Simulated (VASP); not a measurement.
**PtS: single point with PBEsol**

The system is PtS.

```
Pt S
1.0
     3.47405    0.00000    0.00000
     0.00000    3.47405    0.00000
     0.00000    0.00000    6.06830
Pt S
2 2
Direct
  0.50000 0.00000 0.50000
  0.00000 0.50000 0.00000
  0.00000 0.00000 0.75000
  0.00000 0.00000 0.25000
```

The cell comes from a database or a generator and needn't be the stable form of this composition.

| Quantity | Value |
| --- | --- |
| Program | VASP 6.6.1 |
| Task | single point |
| Functional | PBEsol |
| Potentials or basis | VASP PAW PBE potentials, release 64 (Pt, S) |
| Cutoff | 520 eV |
| k mesh | 16 × 16 × 10 |
| Occupations | gaussian, width 0.02 eV |
| Spin | no spin polarisation |

| Property | Result |
| --- | --- |
| Pressure | -0.1 GPa |
| Band gap on the k mesh | 0.46 eV, direct |

Levels at points of the mesh, in eV from the valence-band top:
```tsv
k point	band 14	band 15	band 16	band 17	band 18	band 19
(0.00, 0.00, 0.00)	-1.96	-1.87	-1.47	3.51	3.51	3.72
(0.50, 0.00, 0.00)	-0.95	-0.45	-0.35	1.25	2.68	2.83
(0.50, 0.50, 0.00)	-1.93	0.00	0.00	0.46	1.16	4.32
(0.00, 0.00, 0.50)	-2.03	-0.33	-0.33	1.47	1.47	5.72
(0.50, 0.00, 0.50)	-1.91	-1.86	-0.53	2.16	3.55	3.75
(0.50, 0.50, 0.50)	-1.13	-0.21	-0.21	1.70	1.70	3.26
```

Run time: 5.8 min on 1 thread of Intel(R) Xeon(R) Platinum 8259CL CPU @ 2.50GHz (Skylake/Cascade Lake) (shared host), peak memory 0.45 GiB.

Caveat: the PAW data sets were made with another functional, which shifts forces and pressure a little; spin-orbit coupling is left out, which moves the levels of the heavy elements. A k mesh can miss the band edges.
